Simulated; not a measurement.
A run of the program is set up as follows.

The input input.yaml:

```yaml
crystal:
  lattice:
    - [1.644982798, 0.9497312612, 5.3726182906]
    - [-1.644982798, 0.9497312612, 5.3726182906]
    - [0.0, -1.8994625224, 5.3726182906]
  atoms:
    - { symbol: Zr, position: [0.25093274, 0.25093274, 0.25093274] }
    - { symbol: Zr, position: [0.74906726, 0.74906726, 0.74906726] }
    - { symbol: "N", position: [0.5, 0.5, 0.5] }
    - { symbol: C, position: [0.0, 0.0, 0.0] }
hamiltonian:
  xc: pbesol
  pseudopotentials: { kind: paw }
  hubbard: { sites: [{ species: Zr, l: d, u_eff: 5.0 }] }
kpoints:
  mp_grid: { grid: [9, 9, 9] }
  band_path:
    path:
      - [[0.0, 0.0, 0.0], [0.5, 0.0, 0.0], [0.5, 0.1874990153, -0.1874990153]]
      - [[0.8125009847, 0.5, 0.1874990153], [0.5, 0.5, 0.5], [0.0, 0.0, 0.0], [0.3437495077, 0.0, -0.3437495077]]
      - [[0.6562504923, 0.3437495077, 0.0], [0.5, 0.5, 0.0], [0.6562504923, 0.6562504923, 0.1874990153], [0.5, 0.5, 0.5]]
      - [[0.5, 0.0, 0.0], [0.8125009847, 0.3437495077, 0.3437495077]]
    npoints: 14
scf:
  occupations: { method: fermi_dirac, width: 0.05 }
  n_extra_bands: 10
output:
  forces: true
  stress: true
  eigenvalues: true
  fatbands: false
  write_density: true
  write_potential: true
  elf: true
  volumetric_format: npy
```

Potentials or basis: built-in PAW.

Command:

```bash
$ dft run input.yaml --threads 2 --pin off --max-ram 5632MiB --backend cpu --events-out ev --progress --plain --runs-dir out
```

Problem. Estimate the pressure.

Solution. 0.6 GPa.

Problem. Predict the largest force.

Solution. 0.050 eV/Å.

Problem. Estimate the band gap on the k mesh.

Solution. None (metal or under the smearing width).

Forces in eV/Å, atoms in the order of the input:
```
Zr   0.000  0.000  0.050
Zr   0.000  0.000 -0.050
N    0.000  0.000  0.000
C    0.000  0.000  0.000
```

Caveat: U without spin polarisation on a metal has little footing; the PAW data sets come from PBE, with cores solved anew for the run's functional, which leaves a small shift of forces and pressure.

Cost: the PBEsol+U band structure behind this (4 atoms in its input) took 4.1 s of wall time on 2 threads of Intel Xeon 6975P-C (Granite Rapids), with a peak memory of 0.54 GiB. The host was shared, so the time is rough. The program was a development build.
